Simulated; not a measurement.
# AlGaN2: the cell at several levels of theory

The task here is to estimate one member of a computed series from the others.

The runs shown are made with an electronic-structure code. PAW datasets, plane waves, zero pressure. Computed at 0 K without zero-point motion; spin polarisation is off.

## The cell

Space group P3m1 (No. 156), trigonal; conventional cell a = 3.145 Å, c = 5.097 Å, 10.92 Å³ an atom. Around Al lie 4 N at 1.89–1.90 Å; around Ga lie 4 N at 1.93–1.96 Å; around N lie 3 Al at 1.90 Å and 1 Ga at 1.96 Å; around N lie 1 Al at 1.89 Å and 3 Ga at 1.93 Å.

As a file:

```xyz
4
Lattice="3.1453 0.0000 0.0000 -1.5726 2.7239 0.0000 0.0000 0.0000 5.0969" Properties=species:S:1:pos:R:3 pbc="T T T"
Al    0.0000    0.0000    5.0931
Ga    1.5726    0.9080    2.5340
N     1.5726    0.9080    0.5699
N     0.0000    0.0000    3.2017
```

Set-up of the first run:

Input file input.yaml:

```yaml
crystal:
  lattice:
    - [3.1452826441, 0.0, 0.0]
    - [-1.572641322, 2.7238946718, 0.0]
    - [0.0, 0.0, 5.09689373]
  atoms:
    - { symbol: Al, position: [0.0, 0.0, 0.99926377] }
    - { symbol: Ga, position: [0.66666667, 0.33333333, 0.49717421] }
    - { symbol: "N", position: [0.66666667, 0.33333333, 0.11180364] }
    - { symbol: "N", position: [0.0, 0.0, 0.62815839] }
kpoints:
  mp_grid: { grid: [12, 12, 4] }
hamiltonian:
  xc: pbe
scf:
  occupations: { method: fermi_dirac, width: 0.02 }
relax:
  f_tol: 0.005
  cell: {}
output:
  write_density: true
  write_potential: true
  elf: true
  volumetric_format: npy
```

The run is started by

```console
> dft run input.yaml --threads 2 --pin off --max-ram 2211MiB --backend cpu --events-out ev --progress --plain --runs-dir out
```

Steps of the session up to this table: Relaxing with PBE; Relaxation with r2SCAN; PBEsol: cell and atoms; Relaxation with LDA; Relaxation with HSE06.

One table of the session follows, with a row left open; its other results are not shown here.

```
 level  a (Å)  c (Å)  volume (Å³/atom)
   PBE  3.172  5.143            11.204
r2SCAN  3.143  5.093            10.896
PBEsol  3.147  5.096            10.926
   LDA      ?      ?                 ?
 HSE06  3.144  5.084            10.879
```

**Question.** Estimate the row for LDA.

As computed: a (Å): 3.119; c (Å): 5.053; volume (Å³/atom): 10.644. In the column «a (Å)» it is the lowest.

What this shows: From the start to the first minimum the volume moved by +2.6 %. LDA gives the smallest cell and PBE the largest; they differ by 5.3 % in volume, a mean of 1.7 % in length. The meshes differ: PBE 12×12×4, r2SCAN 12×12×4, PBEsol 12×12×4, LDA 12×12×4, HSE06 6×6×4.

Wall time of the runs with 4 atoms in the input: PBE relaxation, 15 s; PBEsol relaxation, 15 s; LDA relaxation, 17 s; r2SCAN relaxation, 23 s; HSE06 relaxation, 86 s. They ran on 2 threads of Arm Neoverse V2. The times give a sense of scale, and aren't a controlled comparison. The hosts were shared, and the program was a development build.
